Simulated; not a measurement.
A first try at a scan of the energy under strain of Sc3In, space group Pm-3m, using the Python package of the program (0.2.0).

The script, `strain.py`:
```python
"""Energy of Sc3In under tetragonal strain, ions carried with the cell."""

import dft as az
import numpy as np

vectors0 = np.array([
    [4.530409, 0.0, 0.0],
    [0.0, 4.530409, 0.0],
    [0.0, 0.0, 4.530409],
])
sites = [
    ("Sc", (0.5, 0.5, 0.0)),
    ("Sc", (0.5, 0.0, 0.5)),
    ("Sc", (0.0, 0.5, 0.5)),
    ("In", (0.0, 0.0, 0.0)),
]


def crystal_on(cell):
    crystal = az.Crystal(lattice=az.Lattice.of(cell))
    for symbol, position in sites:
        crystal = crystal.atom(symbol, position)
    return crystal

# clamped ions: the fractional positions stay as typed
values = np.linspace(-0.05, 0.05, 7)
energies = []
for d in values:
    strain = np.diag([d, d, (1 + d) ** -2 - 1])
    cell = vectors0 @ (np.eye(3) + strain)
    base = crystal_on(cell).calculation()
    base = base.functional("PBEsol")
    base = base.basis(38 * az.Ry)
    base = base.occupations(az.OccupationsMethod.FERMI_DIRAC, width=0.15)
    base = base.mixing("anderson", beta=1.5, ndim=1)
    base = base.scf(max_iterations=50)
    base = base.kpoints(8, 8, 8)
    r = base.run().report
    energies.append(r["free_energy_ev"] / len(sites))
    print(f"d = {d:+.4f}  F = {energies[-1]:.5f} eV/atom")
energies = np.array(energies)

for value, e in zip(values, energies):
    print(f"strain {value:7.3f}   E - Emin = {1000 * (e - energies.min()):9.3f} meV/atom")
np.savetxt("strain.csv", np.column_stack([values, energies]), fmt="%.6f", delimiter=",", header="strain,energy_eV_per_atom")
curvature = 2 * np.polyfit(values, energies, 3)[1]
volume = abs(np.linalg.det(vectors0)) / len(sites)
print(f"d2E/dd2 over the volume: {curvature / volume * 160.21766:.1f} GPa")
```

```console
$ python strain.py
Traceback (most recent call last):
  File "strain.py", line 38, in <module>
    r = base.run().report
        ~~~~~~~~^^
  ...
dft.RefusalError: invalid value for `scf.mixing.beta`: must be finite and in (0, 1]; got 1.5
$ echo $?
1
```
(Library frames cut from the traceback.)

Why does it end like this?

The fault: the mixing step is too large. Mended:

```diff
--- before
+++ after
@@ -34,3 +34,2 @@
     base = base.occupations(az.OccupationsMethod.FERMI_DIRAC, width=0.15)
-    base = base.mixing("anderson", beta=1.5, ndim=1)
     base = base.scf(max_iterations=50)
```

After the fix:

```console
$ python strain.py
d = -0.0500  F = -2965.18403 eV/atom
d = -0.0333  F = -2965.22100 eV/atom
d = -0.0167  F = -2965.24198 eV/atom
d = +0.0000  F = -2965.24858 eV/atom
d = +0.0167  F = -2965.24271 eV/atom
d = +0.0333  F = -2965.22712 eV/atom
d = +0.0500  F = -2965.20610 eV/atom
strain  -0.050   E - Emin =    64.555 meV/atom
strain  -0.033   E - Emin =    27.576 meV/atom
strain  -0.017   E - Emin =     6.597 meV/atom
strain   0.000   E - Emin =     0.000 meV/atom
strain   0.017   E - Emin =     5.868 meV/atom
strain   0.033   E - Emin =    21.456 meV/atom
strain   0.050   E - Emin =    42.477 meV/atom
d2E/dd2 over the volume: 294.1 GPa
```

File `strain.csv` afterwards:
```csv
# strain,energy_eV_per_atom
-0.050000,-2965.184026
-0.033333,-2965.221005
-0.016667,-2965.241984
0.000000,-2965.248581
0.016667,-2965.242713
0.033333,-2965.227125
0.050000,-2965.206104
```

Caveats:
- Total energies depend on the potentials; only differences at equal settings carry meaning.
- The run is spin-unpolarised.
- A Fermi-Dirac width this large means warm electrons, whose thermal share enters the free energy.
- The curvature belongs to this strain pattern and to the cell's stress; it equals a single elastic constant only for simple patterns.
- In a metal a curvature from energy changes of a few meV or less hangs on mesh and smearing, in size and even in sign.
- This cell is a computed structure, which may not be the phase found in nature.
- The ions keep their fractional positions (clamped ions).
- The whole script took 66 s on 1 thread of Arm Neoverse V1, on a shared host, peak memory 0.55 GiB.
